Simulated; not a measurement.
Here is a calculation.

input.yaml

```yaml
crystal:
  lattice:
    - [3.1225695162, 0.0, 0.0]
    - [-1.5612847581, 2.7042245261, 0.0]
    - [0.0, 0.0, 13.93806553]
  atoms:
    - { symbol: Nb, position: [0.3333333333, 0.6666666667, 0.4102514] }
    - { symbol: Nb, position: [0.6666666667, 0.3333333333, 0.9102514] }
    - { symbol: Nb, position: [0.6666666667, 0.3333333333, 0.5897486] }
    - { symbol: Nb, position: [0.3333333333, 0.6666666667, 0.0897486] }
    - { symbol: Al, position: [0.6666666667, 0.3333333333, 0.25] }
    - { symbol: Al, position: [0.3333333333, 0.6666666667, 0.75] }
    - { symbol: C, position: [0.0, 0.0, 0.5] }
    - { symbol: C, position: [0.0, 0.0, 0.0] }
hamiltonian:
  xc: pbesol
  pseudopotentials: { kind: paw }
kpoints:
  mp_grid: { grid: [10, 10, 2] }
  band_path:
    path:
      - [[0.0, 0.0, 0.0], [0.5, 0.0, 0.0], [0.3333333333, 0.3333333333, 0.0], [0.0, 0.0, 0.0], [0.0, 0.0, 0.5], [0.5, 0.0, 0.5], [0.3333333333, 0.3333333333, 0.5], [0.0, 0.0, 0.5]]
      - [[0.5, 0.0, 0.5], [0.5, 0.0, 0.0]]
      - [[0.3333333333, 0.3333333333, 0.0], [0.3333333333, 0.3333333333, 0.5]]
    npoints: 10
scf:
  occupations: { method: fermi_dirac, width: 0.05 }
  n_extra_bands: 20
output:
  forces: true
  stress: true
  eigenvalues: true
  fatbands: true
```

Potentials or basis: built-in PAW.

Command:

```console
$ dft run input.yaml --threads 4 --pin off --max-ram 11264MiB --backend cpu --events-out ev --progress --plain --runs-dir out
```

(1) Predict the band gap on the k mesh.

(2) What does it give for the pressure?

(3) What does it give for the largest force?

Answers

(1) none (metal or under the smearing width).

(2) -6.1 GPa.

(3) 0.732 eV/Å.

Caveat: the PAW data sets come from PBE, with cores solved anew for the run's functional, which leaves a small shift of forces and pressure.

Cost: the PBEsol band structure behind this (8 atoms in its input) took 16 s on 4 threads of Intel Xeon at 2.5 GHz (Skylake/Cascade Lake), with a peak memory of 0.62 GiB. The host was shared with other jobs. The program was a development build.
